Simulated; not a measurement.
Barrier of one jump, Si in Si

These are results of an electronic-structure code, DFT PBE, scalar-relativistic, plane waves, PAW, not measurements. Run with 420 eV cutoff, 2×2×2 k-mesh, shifted by half a step, Gaussian smearing of 0.02 eV, no spin polarisation.

In a supercell of 32 host sites, interstitial Si hops to an equivalent place, moving 3.14 Å between the relaxed ends. Climbing-image nudged elastic band at fixed cell with images 0 (start) to 4 (end), the path measured over all atoms, converged to 0.05 eV/Å; the order of the saddle wasn't checked, and the small cell leaves errors of about a tenth of an eV.

Start:

```
CELL_PARAMETERS angstrom
0.00000 -6.67061 6.36502
0.00000 6.67061 6.36502
-7.70256 0.00000 -6.36502
ATOMIC_POSITIONS crystal
Si 0.48797 0.32456 0.74979
Si 0.73811 0.57474 0.25020
Si 0.11600 0.44719 0.49942
Si 0.61650 0.94771 0.50046
Si 0.98905 0.81547 0.74417
Si 0.85773 0.20334 0.00000
Si 0.36614 0.69719 0.99996
Si 0.24457 0.07147 0.25561
Si 0.70427 0.36601 0.50619
Si 0.94474 0.62231 0.00000
Si 0.32183 0.48848 0.24949
Si 0.82316 0.99058 0.24974
Si 0.19810 0.85980 0.49364
Si 0.07226 0.23898 0.75038
Si 0.57348 0.74090 0.75025
Si 0.44761 0.11187 0.00003
Si 0.67554 0.51182 0.74977
Si 0.92571 0.76199 0.25020
Si 0.30244 0.63367 0.49949
Si 0.80288 0.13411 0.50041
Si 0.17854 0.00564 0.74477
Si 0.04695 0.39149 0.99988
Si 0.55280 0.88403 0.99998
Si 0.43342 0.26067 0.25495
Si 0.88352 0.54489 0.49302
Si 0.13831 0.80224 0.00012
Si 0.50908 0.67670 0.24986
Si 0.01099 0.17765 0.24953
Si 0.39049 0.05192 0.50689
Si 0.25924 0.42681 0.75006
Si 0.76154 0.92821 0.75040
Si 0.62707 0.30556 0.00001
Si 0.12141 0.12421 0.99930
```

Atom 33 jumps to (-0.005, -0.019, -1.568) Å.

**Question.** Give the energy along the band and the structure at its top.

**Answer.**
```tsv
image	path (Å)	E − E(0) (eV)	Si x (Å)	Si y (Å)	Si z (Å)	force on Si (eV/Å)
0	0.00	0.000	0.005	0.019	1.568	0.02
1	0.83	0.167	0.003	0.016	0.784	0.47
2	1.66	0.395	0.000	0.000	0.000	0.00
3	2.49	0.167	-0.003	-0.016	-0.784	0.47
4	3.31	0.000	-0.005	-0.019	-1.568	0.02
```

Barrier 0.40 eV. Image 2:
```
CELL_PARAMETERS angstrom
0.00000 -6.67061 6.36502
0.00000 6.67061 6.36502
-7.70256 0.00000 -6.36502
ATOMIC_POSITIONS crystal
Si 0.49043 0.32545 0.75006
Si 0.74037 0.57538 0.24993
Si 0.11847 0.45538 0.50685
Si 0.61162 0.94853 0.49316
Si 0.99282 0.81767 0.73803
Si 0.85862 0.20889 0.00000
Si 0.37538 0.69465 0.00000
Si 0.25479 0.07964 0.26196
Si 0.69871 0.36455 0.50024
Si 0.94933 0.61479 0.00000
Si 0.32082 0.48816 0.24976
Si 0.82263 0.98966 0.25232
Si 0.19847 0.86431 0.49976
Si 0.07106 0.23840 0.75024
Si 0.57031 0.73734 0.74768
Si 0.44430 0.11314 0.00000
Si 0.67918 0.51184 0.75024
Si 0.92894 0.76160 0.24976
Si 0.30129 0.63545 0.49976
Si 0.80153 0.13569 0.50024
Si 0.17737 0.01034 0.74768
Si 0.05067 0.38521 0.00000
Si 0.55570 0.88686 0.00000
Si 0.42969 0.26265 0.25232
Si 0.88153 0.54462 0.49315
Si 0.14138 0.79111 0.00000
Si 0.50957 0.67455 0.24994
Si 0.00718 0.18233 0.26197
Si 0.38838 0.05147 0.50684
Si 0.25963 0.42462 0.75007
Si 0.74521 0.92036 0.73804
Si 0.62462 0.30535 0.00000
Si 0.00000 0.00000 0.00000
```

Run time: a run of the PBE path search behind this (33 atoms in its input) took 2.2 min on 4 threads of Arm Neoverse V2, with a peak memory of 2.3 GiB. Command: `dft run input.yaml --threads 4 --pin off --max-ram 8192MiB --backend cpu --events-out ev --progress --plain --runs-dir out`. The machine was shared, so the time is rough. The program was a development build.
